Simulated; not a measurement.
**YTe under strains and displacements**

Level of theory: DFT PBE, scalar-relativistic, plane waves, PAW.

Plane waves to 420 eV, a k mesh through Γ of 12×12×12 on the computed 2-atom cell and Gaussian smearing (0.10 eV); no spin polarisation.

Reference cell:

```yaml
crystal:
  lattice:
    - [0.00000, 3.04750, 3.04750]
    - [3.04750, 0.00000, 3.04750]
    - [3.04750, 3.04750, 0.00000]
  atoms:
    - { symbol: Y, position: [0.00000, 0.00000, 0.00000] }
    - { symbol: Te, position: [0.50000, 0.50000, 0.50000] }
```

Each variant moves atoms of this cell by the vectors given, if any (Å), and then applies a symmetric strain (tensor components, Cartesian axes). The reference cell isn't relaxed at this level. Energies are per atom at zero smearing, counted from the lowest variant. Pressure is positive in compression.

1. strain (xx yy zz yz xz xy, %) -3.62 -3.62 -3.62 0.00 0.00 0.00
2. strain (xx yy zz yz xz xy, %) 4.38 4.38 4.38 0.00 0.00 0.00
3. strain (xx yy zz yz xz xy, %) 2.77 2.77 2.77 0.00 0.00 0.00
4. strain (xx yy zz yz xz xy, %) 4.31 4.31 4.31 0.00 0.00 0.00
5. strain (xx yy zz yz xz xy, %) 0.93 0.93 0.93 0.00 0.00 0.00

| result | ΔE (meV/atom) | P (GPa) |
| --- | --- | --- |
| A | 43.5 | -4.62 |
| B | 136.3 | 12.48 |
| C | 0.0 | 0.51 |
| D | 45.3 | -4.69 |
| E | 11.5 | -2.60 |

(1) Which variant gave which result?

## Answers

(1) A is 4, B is 1, C is 5, D is 2, E is 3. The pressure falls as the cell grows: from the smallest volume to the largest the variants are 1, 5, 3, 4, 2.

Run times: 5 timed runs behind this (PBE single point; inputs of 2 atoms) took 3.6 to 6.2 s of wall time each (median 4.6 s), on one thread (processor not recorded). The program was a development build.
